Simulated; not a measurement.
ZrS under strain

Method: DFT r2SCAN, scalar-relativistic, plane waves, PAW. Settings: 500 eV cutoff, 14×14×10 k-mesh, Gaussian smearing of 0.10 eV, no spin polarisation.

The relaxed crystal:

```xyz
4
Lattice="2.6125 2.6125 0.0000 -2.6125 2.6125 0.0000 0.0000 0.0000 5.2249" Properties=species:S:1:pos:R:3 pbc="T T T"
Zr    0.0000    0.0000    0.0000
Zr    0.0000    2.6125    2.6125
S     0.0000    2.6125    0.0000
S     0.0000    0.0000    2.6125
```

Deformation: c alone is stretched, the rest of the cell is held and the atoms relax, all within the symmetry that the strain leaves. Energies are extrapolated to zero smearing. On this cell's mesh the reference holds a stress of up to 0.40 GPa.

| strain (%) | ΔE (meV/atom) | a (Å) | b (Å) | c (Å) |
| --- | --- | --- | --- | --- |
| -3.0 | 17.2 | 3.695 | 3.695 | 5.068 |
| -2.0 | 6.7 | 3.695 | 3.695 | 5.120 |
| -1.0 | 1.2 | 3.695 | 3.695 | 5.173 |
| +0.0 | 0.0 | 3.695 | 3.695 | 5.225 |
| +1.0 | 2.1 | 3.695 | 3.695 | 5.277 |
| +2.0 | 7.1 | 3.695 | 3.695 | 5.329 |
| +3.0 | 14.6 | 3.695 | 3.695 | 5.382 |

What stiffness (1/V) d²E/dε² at zero strain does a cubic fit over all points give?

A cubic fit gives (1/V) d²E/dε² = 319 GPa at zero strain (the elastic constant along c at held a and b).

Timing: 7 of the runs behind this (r2SCAN single point; inputs of 4 atoms) took 23 to 28 s of wall time each (median 26 s), on one thread of Intel Xeon 6975P-C (Granite Rapids). Launch command: `dft run input.yaml --threads 1 --pin off --max-ram 2560MiB --backend cpu --events-out ev --progress --plain --runs-dir out`. The hosts were shared, so the times are rough. The program was a development build.
